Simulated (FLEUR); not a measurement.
# AlAu (Pm-3m) in FLEUR: a series of runs, part 2 of 2

FLEUR MaX-R8.1 (later development tree). Earlier steps stand in the parts before.

## (5) Equation of state, LDA, 16.75 Å³/atom

Changes to inp.xml since step 4:

```diff
@@ -24,3 +24,3 @@
       <xi:include xmlns:xi="http://www.w3.org/2001/XInclude" href="sym.xml"> </xi:include>
-      <bulkLattice scale="0.9864848297">
+      <bulkLattice scale="1.0000000000">
          <bravaisMatrix>
```

Command:

```bash
> inpgen -f crystal.txt -profile fastHighL
> # inp.xml edited to the form shown
> fleur_MPI
```

Wall time 28 s (1 thread of Arm Neoverse V2, shared host); peak memory 0.09 GiB.

Results (log left out):

```yaml
Free_energy: -524618.9247 eV
Band_gap_on_the_k_mesh: none (metal or under the smearing width)
Valence_electrons_inside_the_program's_atomic_spheres: Au 17.59; Al 9.16 (radii Au 2.52, Al 2.22 bohr)
```

## (6) Equation of state, LDA, 17.42 Å³/atom (volume scaled by 1.04)

Changes to inp.xml since step 5:

```diff
@@ -24,3 +24,3 @@
       <xi:include xmlns:xi="http://www.w3.org/2001/XInclude" href="sym.xml"> </xi:include>
-      <bulkLattice scale="1.0000000000">
+      <bulkLattice scale="1.0131594038">
          <bravaisMatrix>
```

Potentials or basis: all-electron, FLAPW.

Command:

```bash
> inpgen -f crystal.txt -profile fastHighL
> # inp.xml edited to the form shown
> fleur_MPI
```

Run time: 30 s. Hardware: 1 thread of Arm Neoverse V2, shared host; peak memory 0.09 GiB.

The run converged. Its results:

```yaml
Free_energy: -524618.8454 eV
Band_gap_on_the_k_mesh: none (metal or under the smearing width)
Valence_electrons_inside_the_program's_atomic_spheres: Au 17.55; Al 9.13 (radii Au 2.52, Al 2.22 bohr)
```

## (7) Equation of state, LDA, 17.76 Å³/atom (volume scaled by 1.06)

Changes to inp.xml since step 6:

```diff
@@ -24,3 +24,3 @@
       <xi:include xmlns:xi="http://www.w3.org/2001/XInclude" href="sym.xml"> </xi:include>
-      <bulkLattice scale="1.0131594038">
+      <bulkLattice scale="1.0196128224">
          <bravaisMatrix>
```

Command:

```bash
> inpgen -f crystal.txt -profile fastHighL
> # inp.xml edited to the form shown
> fleur_MPI
```

It took 31 s on 1 thread of Arm Neoverse V2, shared host; peak memory 0.09 GiB.

It converged, with:

| Item | Value |
| --- | --- |
| Free energy | -524618.7972 eV |
| Band gap on the k mesh | none (metal or under the smearing width) |
| Valence electrons inside the program's atomic spheres | Au 17.53; Al 9.12 (radii Au 2.52, Al 2.22 bohr) |

## (8) Equation of state, LDA

No new run: the results of the series are fitted here.

Results:

* Equilibrium volume: 15.64 Å³/atom (rough: see the caveat)
* Bulk modulus: 142 GPa (rough)

Energy against volume, from the lowest point:
| volume (Å³/atom) | energy (meV/atom) |
| --- | --- |
| 15.749 | 0.00 |
| 16.084 | 4.95 |
| 16.755 | 29.70 |
| 17.425 | 69.34 |
| 17.760 | 93.44 |

Caveat: the minimum lies near or beyond the end of the volumes run.
